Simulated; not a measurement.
The system is AlAs.

```
As Al
1.0
     0.00000    2.83040    2.83040
     2.83040    0.00000    2.83040
     2.83040    2.83040    0.00000
As Al
1 1
Direct
  0.75000 0.75000 0.75000
  0.00000 0.00000 0.00000
```

Below is the output of the program for this cell. Logs are shortened: lines on timing, memory, paths and dates and some standing lists are left out, and cuts for length are marked.

```text
Warning: RAYON_NUM_THREADS=2 ignored (pool sized by the plan → 2); use --threads N
Engine: dft, aarch64-unknown-linux-gnu
Pseudopotentials: kind: paw
Pseudopotential: As, paw, valence charge 15, recommended cutoff 500 eV (meta_gga), As.paw
Pseudopotential: Al, paw, valence charge 3, recommended cutoff 500 eV (meta_gga), Al.paw
Functional definition: r2SCAN
  parameter k0 = 0.174
  parameter k1 = 0.065
  parameter a1 = 4.9479
  exchange = r2scan_x(k0 = k0, k1 = k1, a1 = a1)
  correlation = r2scan_c
Crystal: 2 atoms, lattice volume = 45.350 Å³
Basis set: ecut = 500 eV, 1139 PW (Γ), exchange–correlation on 120×120×120 points (64 copies of the dense FFT grid, shifted against one another)
Bands: 13, of which v1, the nominal top of the filled ones, is band 9 counted from 1 (8 counted from 0)
Symmetry: 24 space group operations
k-points: 95 of 512 (irreducible under 4 space group operations, time reversal used)
Non-local potential: As, projectors of the file, l = 0: 2, l = 1: 2, l = 2: 3, l = 3: 1
Non-local potential: Al, projectors of the file, l = 0: 2, l = 1: 2, l = 2: 1
PAW form: soft (Blöchl's): semilocal exchange-correlation on the pseudo side does not see the compensation charge
PAW frozen core: As, regenerated for the run's functional (the file was generated under x = pbe(κ = 0.804, μ = 0.2195149727645171), c = pbe(β = 0.06672455060314922))
PAW frozen core: Al, regenerated for the run's functional (the file was generated under x = pbe(κ = 0.804, μ = 0.2195149727645171), c = pbe(β = 0.06672455060314922))
PAW one-centre angular grid: As, 590 points (default); XC on 160 Gauss nodes
PAW one-centre angular grid: Al, 302 points (default); XC on 160 Gauss nodes
Initial density: superposition of atomic densities (neutral atoms: chi_scale 0, normalization atom), corrected by the library's trained network
Initial wavefunctions: pseudopotential atomic-orbital guess
Functional: x = r2scan, c = r2scan; τ floored in thin density (d = 2e-4 eV/Å³)
SCF iter   1: F=—  HF=-5406.221252 eV  |F-HF|=—  |Δ(HF+E_count)|=         —  Δρ=3.14e-3  dr2=8.76e-3  dr2_τ=9.10e-3  ethr=1.77e-3  ⟨swp⟩=4.9  Hψ=6435  notcnv=0  defer=172
preconditioner: auto → none  [insulator: Δε(μ)=1.796 eV  Ē_g=10.607 eV  n_scr=14 (ndim 8)  ℏωp=15.6 eV  f_vac=0.006  ε∞_Penn≈3.2]
SCF iter   2: F=—  HF=-5406.242533 eV  |F-HF|=—  |Δ(HF+E_count)|=   2.13e-2  Δρ=1.51e-3  dr2=9.67e-4  dr2_τ=2.83e-5  ethr=4.87e-5  ⟨swp⟩=2.6  Hψ=3122  notcnv=0  defer=180
SCF iter   3: F=—  HF=-5406.242519 eV  |F-HF|=—  |Δ(HF+E_count)|=   1.35e-5  Δρ=7.27e-4  dr2=1.78e-4  dr2_τ=3.01e-6  ethr=5.37e-6  ⟨swp⟩=2.8  Hψ=2236  notcnv=0  defer=180
SCF iter   4: F=—  HF=-5406.242565 eV  |F-HF|=—  |Δ(HF+E_count)|=   4.56e-5  Δρ=1.12e-4  dr2=3.22e-6  dr2_τ=5.40e-8  ethr=9.90e-7  ⟨swp⟩=2.0  Hψ=1769  notcnv=0  defer=180
SCF iter   5: F=—  HF=-5406.242567 eV  |F-HF|=—  |Δ(HF+E_count)|=   1.78e-6  Δρ=1.65e-5  dr2=1.01e-7  dr2_τ=7.34e-10  ethr=1.79e-8  ⟨swp⟩=2.7  Hψ=1754  notcnv=0
SCF iter   6: F=—  HF=-5406.242567 eV  |F-HF|=—  |Δ(HF+E_count)|=   1.09e-7  Δρ=2.93e-6  dr2=3.07e-9  dr2_τ=1.17e-10  ethr=5.63e-10  ⟨swp⟩=2.0  Hψ=2090  notcnv=0
[... 20 lines left out ...]
E sigma→0 (E₀):  -5406.242567 eV
Fermi energy:    6.156608 eV
--- Per-component energies (eV) ---
  E_band       = -277.095447
  E_kinetic    = 127.118170
  E_local      = -2115.781795  (includes V_loc(G=0)·N_el)
  E_nonlocal   = -660.185117
  E_hartree    = 1133.072634
  E_xc         = -111.362896
  E_vxc        = -115.866986  (∫ρ·V_xc dr)
  E_paw        = -2321.249981  (= ΣΔE_a)
  E_vpaw       = 215.925919  (= ΣTr[D̂ρ^β])
  E_aug_tail   = -0.000007  (compensation charges beyond the density's cutoff)
  E_vtau       = 5.549359  (kinetic-family band-sum trace: ∫τ·v_τ [+ j·A + Jᵃ·Aᵃ] dr)
  E_ewald      = -1456.336059
  E_core_change = -1.517516  (= ΣΔE_core)
  E_smearing   = -0.000000  (= −TS)
  E_closure    = 0.000000  (closes the sum)
  Σ components = -5406.242567   (vs F -5406.242567, Δ=0.00e0)
--- Band table (eV; the first three rows and the last of 95) ---
  k-point 0: bands = ["-28.8012", "-28.8012", "-28.8012", "-28.7879", "-28.7879", "-6.1631", "6.1566", "6.1566", "6.1566", "8.8654", "10.8810", "10.8810", "10.8810"]
  k-point 1: bands = ["-28.8012", "-28.8010", "-28.8010", "-28.7879", "-28.7879", "-6.0029", "4.7703", "5.9926", "5.9926", "9.5298", "11.1752", "11.1752", "11.3494"]
  k-point 2: bands = ["-28.8010", "-28.8007", "-28.8007", "-28.7878", "-28.7878", "-5.5587", "2.7464", "5.6655", "5.6655", "9.3037", "11.5282", "11.5282", "13.2342"]
  k-point 94: bands = ["-28.8008", "-28.8003", "-28.7990", "-28.7882", "-28.7873", "-4.0687", "0.9908", "2.8922", "3.2803", "10.8839", "12.3420", "12.4708", "12.7277"]
--- Dielectric response (ions clamped): 3 representative field directions + reference, inside a basis on a mesh of 512 k-points (Σ response iterations 12) ---
  ε∞ (high-frequency dielectric tensor):
        8.173735     0.000000     0.000000
        0.000000     8.173735     0.000000
        0.000000     0.000000     8.173735
  Born effective charges Z* (e; rows j = field, columns β = displacement):
    site 0:
        -2.16458    0.00000   -0.00000
         0.00000   -2.16458   -0.00000
        -0.00000   -0.00000   -2.16458
    site 1:
         2.16458   -0.00000    0.00000
        -0.00000    2.16458    0.00000
         0.00000    0.00000    2.16458
  Z* charge neutrality: 7.664e-4 e pre-enforcement
  solved inside a basis spanned on kpoints, on 8×8×8 k-points, its susceptibility summed on 12×12×12: ε∞ is read to err by 2.4e-2, Z* by 1.6e-2 e (field_mesh: kpoints solves on kpoints); Z* is corrected for what the basis lacks
```

Question: Write the input and the command behind it.

Answer: Born charges and dielectric tensor with r2SCAN, no spin polarisation. The files as run (others can give the same):

input.yaml
```yaml
crystal:
  lattice:
    - [0.0, 2.8304, 2.8304]
    - [2.8304, 0.0, 2.8304]
    - [2.8304, 2.8304, 0.0]
  atoms:
    - { symbol: As, position: [0.75, 0.75, 0.75] }
    - { symbol: Al, position: [0.0, 0.0, 0.0] }
hamiltonian:
  xc: r2scan
  pseudopotentials: { kind: paw }
kpoints:
  mp_grid: { grid: [8, 8, 8] }
scf:
  occupations: { method: fixed }
output:
  eigenvalues: true
dielectric:
  method: response
```

Potentials or basis: built-in PAW.
Run with:
```sh
$ dft run input.yaml --threads 2 --pin off --max-ram 5120MiB --backend cpu --events-out ev --progress --plain --runs-dir out
```

Caveat: the PAW data sets come from PBE, with cores solved anew for the run's functional, which leaves a small shift of forces and pressure.

The run behind this (2 atoms in its input) took 42 s of wall time on 2 threads of Arm Neoverse V2, with a peak memory of 0.81 GiB. The host was shared with other jobs. The program was a development build.
